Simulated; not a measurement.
Here is a calculation.

The input input.yaml:

```yaml
crystal:
  lattice:
    - [3.535328, -0.021596, 0.007724]
    - [-0.021596, 3.487215, 0.009708]
    - [0.007724, 0.009708, 3.49488]
  atoms:
    - { symbol: Pd, position: [0.5, 0.5, 0.5] }
    - { symbol: Ca, position: [0.0, 0.0, 0.0] }
kpoints:
  mp_grid: { grid: [8, 8, 8] }
scf:
  occupations: { method: gaussian, width: 0.05 }
hamiltonian:
  xc: lda
  dispersion: d3bj
  pseudopotentials: { kind: all_electron, lapw: { basis_error: 0.001 } }
output:
  forces: true
  stress: true
relax:
  f_tol: 0.005
  max_steps: 60
  cell: {}
```

Potentials or basis: all-electron LAPW, scalar-relativistic.

The run is started by

```console
$ dft run input.yaml --threads 1 --pin off --max-ram 3072MiB --backend cpu --events-out ev --progress --plain --runs-dir out
```

Problem. Predict the space group after relaxing (to 0.05 Å).

Solution. P4/mmm (No. 123).

Problem. Estimate the relaxed cell.

Solution. a = 3.457 Å, b = 3.125 Å, c = 3.458 Å, α = 90.01°, β = 90.00°, γ = 89.98°.

Problem. Predict the relaxed volume.

Solution. 18.68 Å³/atom.

The path:
```
step  energy change (eV)  largest force (eV/Å)  volume (Å³)
   1              0.0000                0.0000        43.08
   2             -0.1521                0.0000        37.51
   3             -0.1529                0.0000        37.77
   4             -0.1538                0.0000        37.87
   5             -0.1554                0.0000        37.89
   6             -0.1667                0.0000        37.67
   7             -0.1698                0.0000        37.74
   8             -0.1713                0.0000        37.36
   9             -0.1716                0.0000        37.36
  10             -0.1717                0.0000        37.36
```

Caveat: the dispersion damping was fitted for another functional or another form of the correction.

Time and hardware: the LDA+D3(BJ) cell relaxation behind this (2 atoms in its input) took 5.8 min on one thread of Arm Neoverse V1, with a peak memory of 0.75 GiB. The host was shared with other jobs. The program was a development build.
